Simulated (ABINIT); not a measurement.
Runs of ABINIT 10.8.3 (patched build) on BaF2 (Frankdicksonite). The structure is cubic, space group Fm-3m (No. 225). The conventional cell has a = 6.200 Å, b = 6.200 Å, c = 6.200 Å, α = 90.00°, β = 90.00°, γ = 90.00°. Ba (site symmetry m-3m) is surrounded by 8 F at 2.68 Å. F (site symmetry -43m) is surrounded by 4 Ba at 2.68 Å. 

| task | level | potentials or basis | k mesh | cutoff (eV) | fine-grid cutoff | mesh quality | gap on the mesh (eV) | pressure (GPa) |
| --- | --- | --- | --- | --- | --- | --- | --- | --- |
| band structure | PBEsol | JTH PAW PBE v2.0 | 8 × 8 × 8 | 626 | 1224.51 eV | not flagged | 6.64 | -0.9 |
| single point | r2SCAN | JTH PAW PBE v2.0 | 6 × 6 × 6 | 762 | 1360.57 eV | not flagged | 7.37 | 0.2 |
| band structure | LDA | JTH PAW LDA v2.0 | 8 × 8 × 8 | 626 | 1224.51 eV | not flagged | (b) | (c) |
| band structure | LDA | PseudoDojo NC SR LDA v0.4.1 standard | 8 × 8 × 8 | 1143 | - | not flagged | 6.43 | -4.2 |
| single point | r2SCAN | JTH PAW PBE v2.0 | 3 × 3 × 3 | 762 | 1360.57 eV | coarse | (a) | 0.2 |

Alike in all rows: no spin polarisation; cell as given; smearing fermi-dirac 0.05 eV.

Question: Fill in the values left out.

Answer: (a) 7.43; (b) 6.39; (c) -3.7.

Caveats: some runs use coarse meshes; spin-orbit coupling is left out, which moves the levels of the heavy elements; this set's barium file shifts pressures by 1.5 GPa and gaps by 0.1 eV against other sets (some runs); the PAW data sets were made with another functional, which shifts forces and pressure a little (some runs); this release of the barium file is off (some runs).

A k mesh can miss the band edges, and the runs leave out spin-orbit coupling on Ba.

Wall time of the runs with 3 atoms in the input: r2SCAN single point (2 runs), 33 to 84 s each; PBEsol band structure, 90 s; LDA band structure (2 runs), 78 s to 4 min each. They ran on one thread of Arm Neoverse V1. Launch command: `abinit run.abi > log 2>&1`. The times give a sense of scale, and aren't a controlled comparison. The hosts were shared, so the times are rough.
